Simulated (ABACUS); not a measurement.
# LaSb under changes of volume

One of the cells (34.170 Å³/atom); the others are scaled copies at fixed shape and fractional positions:

```
La Sb
1.0
     0.00000    3.24500    3.24500
     3.24500    0.00000    3.24500
     3.24500    3.24500    0.00000
La Sb
1 1
Direct
  0.00000 0.00000 0.00000
  0.50000 0.50000 0.50000
```

- Program: ABACUS 3.10.1
- Functional: PBEsol
- Potentials or basis: PseudoDojo NC SR 0.4.1 PBEsol standard
- Cutoff: 1510 eV
- Density cutoff: 6041 eV
- Basis: plane waves
- k mesh: 7 × 7 × 7
- Occupations: fermi-dirac, width 0.05 eV
- Spin: no spin polarisation

```tsv
volume (Å³/atom)	energy over the lowest point (meV/atom)	pressure (GPa)
32.120	12.29	2.8
32.803	3.31	1.4
33.487	0.00	0.1
34.170	?	?
34.853	8.20	-2.0
35.537	18.70	-2.9
36.220	32.88	-3.7
```

Problem. What does the run at 34.170 Å³/atom give?

Solution. Energy over the lowest point 1.80 meV/atom; pressure -1.0 GPa.

Worked out: A Birch-Murnaghan fit of order 3 (a polynomial in V^(-2/3)) to the other rows has its minimum at 33.57 Å³/atom with B0 = V·E''(V) = 58 GPa and B' = 4.3. It gives 1.81 meV/atom at 34.170 Å³/atom, against the run's 1.80, and -dE/dV = -1.0 GPa, against -1.0.

Energies are extrapolated to zero smearing.

Timing: 7 timed runs behind this (PBEsol equation of state; inputs of 2 atoms) took 9.9 to 11 s of wall time each (median 11 s), on 4 MPI ranks of AMD EPYC 9R45 (Zen 5). Launch command: `OMP_NUM_THREADS=1 mpirun -np 4 abacus > log`. The hosts were shared with other jobs.
